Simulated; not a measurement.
Set up this calculation, as the native input.

```
Task                : single point
Functional          : PBEsol
Potentials or basis : built-in PAW
Cutoff              : 420 eV (not typed: the program's choice for these potentials)
k mesh              : 8 × 8 × 5
Occupations         : gaussian, width 0.02 eV
Spin                : collinear spin, ferromagnetic start
Starting moments    : [0.0, 0.0, 1.0, 1.0] μB
```

NiSe (Sederholmite):

```xyz
4
Lattice="3.6613 0.0000 0.0000 -1.8307 3.1708 0.0000 0.0000 0.0000 5.3562" Properties=species:S:1:pos:R:3 pbc="T T T"
Se    1.8307    1.0569    4.0171
Se    0.0000    2.1139    1.3391
Ni    0.0000    0.0000    2.6781
Ni    0.0000    0.0000    0.0000
```

The input as run:

input.yaml

```yaml
crystal:
  lattice:
    - [3.6613, 0.0, 0.0]
    - [-1.83065, 3.1707788109, 0.0]
    - [0.0, 0.0, 5.3562]
  atoms:
    - { symbol: Se, position: [0.6666666667, 0.3333333333, 0.75] }
    - { symbol: Se, position: [0.3333333333, 0.6666666667, 0.25] }
    - { symbol: Ni, position: [0.0, 0.0, 0.5], spin: 1.0 }
    - { symbol: Ni, position: [0.0, 0.0, 0.0], spin: 1.0 }
hamiltonian:
  xc: pbesol
  pseudopotentials: { kind: paw }
magnetization:
  spin_polarized: true
kpoints:
  mp_grid: { grid: [8, 8, 5] }
scf:
  occupations: { method: gaussian, width: 0.02 }
output:
  forces: true
  stress: true
  eigenvalues: true
```

Potentials or basis: built-in PAW.

Launch:

```console
$ dft run input.yaml --threads 2 --pin off --max-ram 5632MiB --backend cpu --events-out ev --progress --plain --runs-dir out
```

It gave:

```
Pressure               : -6.3 GPa
Band gap on the k mesh : none (metal or under the smearing width)
Net moment             : 0.00 μB per cell
Absolute moment        : 0.00 μB per cell
```

Caveat: the PAW data sets come from PBE, with cores solved anew for the run's functional, which leaves a small shift of forces and pressure; the starting moments weren't kept.

Run time: 4.9 s on 2 threads of Intel(R) Xeon(R) Platinum 8488C (Sapphire Rapids), with other jobs on the host, peak memory 0.51 GiB.
